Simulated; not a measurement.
EuNiGe3: single point with PBE

EuNiGe3:

```
Eu Ge Ni
1.0
    -2.16576    2.16576    4.90648
     2.16576   -2.16576    4.90648
     2.16576    2.16576   -4.90648
Eu Ge Ni
1 3 1
Direct
  0.00163 0.00163 0.00000
  0.58318 0.58318 0.00000
  0.74737 0.24737 0.50000
  0.24737 0.74737 0.50000
  0.34594 0.34594 0.00000
```

The cell is a database's computed one.

| Property | Result |
| --- | --- |
| Program | unnamed code |
| Task | single point |
| Functional | PBE |
| Potentials or basis | built-in PAW |
| Cutoff | 420 eV (not typed: the program's choice for these potentials) |
| k mesh | 9 × 9 × 9 |
| Occupations | fermi-dirac, width 0.05 eV |
| Spin | collinear spin, ferromagnetic start |
| Starting moments | [7.0, 0.0, 0.0, 0.0, 1.0] μB |

```
Pressure               : 1.8 GPa
Largest force          : 0.114 eV/Å
Band gap on the k mesh : none (metal or under the smearing width)
Net moment             : 6.75 μB per cell
Absolute moment        : 6.97 μB per cell
Site moments           : Eu +6.68; Ge -0.01; Ni -0.02 μB
```

Forces on the atoms (eV/Å):
```
Eu   0.000  0.000  0.019
Ge   0.000  0.000 -0.114
Ge   0.000  0.000  0.012
Ge   0.000  0.000  0.012
Ni   0.000  0.000  0.071
```

Stress tensor (GPa, compression positive):
```
1.90 0.00 0.00
0.00 1.90 0.00
0.00 0.00 1.71
```

Levels at points of the mesh, in eV from the Fermi level:
Spin up:
```csv
k point,band 39,band 40,band 41,band 42,band 43,band 44,band 45,band 46
"(0.00, 0.00, 0.00)",-0.38,-0.34,-0.31,0.08,0.57,0.57,1.10,2.96
```
Spin down:
| k point | band 31 | band 32 | band 33 | band 34 | band 35 | band 36 | band 37 | band 38 | band 39 | band 40 |
| --- | --- | --- | --- | --- | --- | --- | --- | --- | --- | --- |
| (0.00, 0.00, 0.00) | -2.22 | -2.17 | -1.57 | -1.57 | 0.15 | 0.15 | 0.26 | 1.33 | 3.65 | 3.91 |

Run time: 2.1 min on 2 threads of Arm Neoverse V1 (shared host), peak memory 0.76 GiB.

Caveat: spin-orbit coupling is left out, which moves the levels of the heavy elements; without U or exact exchange the f levels are misplaced, which can close gaps and shift moments and volumes. The state reached can hang on the start; a lower one may exist.
